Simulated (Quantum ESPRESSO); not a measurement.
# GeAs under changes of volume

One of the cells (21.107 Å³/atom); the others are scaled copies at fixed shape and fractional positions:

```
As Ge
1.0
    -1.86660    1.86660    3.02904
     1.86660   -1.86660    3.02904
     1.86660    1.86660   -3.02904
As Ge
1 1
Direct
  0.41595 0.41595 0.00000
  0.99805 0.99805 0.00000
```

Measurements of this composition are mostly on another form, of space group No. 12.

| Property | Result |
| --- | --- |
| Program | Quantum ESPRESSO 7.5 |
| Functional | PBE |
| Potentials or basis | SSSP 1.3 efficiency PBE |
| Cutoff | 748 eV |
| Density cutoff | 5987 eV |
| k mesh | 10 × 10 × 10 |
| Occupations | fermi-dirac, width 0.05 eV |
| Spin | no spin polarisation |

```tsv
volume (Å³/atom)	energy over the lowest point (meV/atom)	pressure (GPa)	largest force (eV/Å)
19.841	17.50	4.8	0.139
20.263	7.28	3.0	0.084
20.685	?	?	?
21.107	0.00	-0.1	0.017
21.530	2.03	-1.4	0.063
21.952	7.31	-2.6	0.106
22.374	15.48	-3.6	0.147
```

Task: What does the run at 20.685 Å³/atom give?

Result: Energy over the lowest point 1.61 meV/atom; pressure 1.4 GPa; largest force 0.032 eV/Å.

Worked out: A Birch-Murnaghan fit of order 3 (a polynomial in V^(-2/3)) to the other rows has its minimum at 21.08 Å³/atom with B0 = V·E''(V) = 69 GPa and B' = 4.6 at fixed shape and positions, which overstates the stiffness. It gives 1.61 meV/atom at 20.685 Å³/atom, against the run's 1.61, and -dE/dV = 1.4 GPa, against 1.4.

Energies are extrapolated to zero smearing.

Run times: 7 timed runs behind this (PBE single point; inputs of 2 atoms) needed 47 to 60 s of wall time each (median 52 s), on one thread of Intel Xeon Platinum 8375C (Ice Lake). Launch command: `OMP_NUM_THREADS=1 pw.x -in pw.in > pw.out`. The hosts were shared with other jobs, which can slow a run.
